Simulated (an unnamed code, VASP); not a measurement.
**One calculation of SiRu, two programs**

```
Si Ru
1.0
     3.05341    0.00000    0.00000
     0.00000    2.91226    0.00000
     0.00000    0.00000    2.91226
Si Ru
1 1
Direct
  0.50000 0.50000 0.50000
  0.00000 0.00000 0.00000
```

Change from the starting cell: uniaxial strain along a, b, c and atoms relaxed: +4.0 %.

Alike in both runs: functional PBE; k mesh 14 × 14 × 14; occupations gaussian, width 0.1 eV; no spin polarisation.

The unnamed code relaxed the structure, and its values are those at the end. VASP's run is a single point on that final structure, the one shown.

|  | VASP | unnamed code |
| --- | --- | --- |
| version | VASP 6.6.1 | unnamed code |
| potentials or method | VASP PAW PBE potentials, release 64 (Si, Ru_pv) | scalar-relativistic, plane waves, PAW |
| plane-wave cutoff (eV) | 520 | 420 |
| valence electrons in the cell | 18 | 20 |

```csv
,VASP,unnamed code,unnamed code less VASP
gap on the k mesh at the Fermi level (eV),none,none,-
pressure (GPa),-5.1,-5.1,+0.02
```

A gap of «none» marks a metal or a gap that the smearing closes. The two sets of potentials don't hold the same shells in valence.
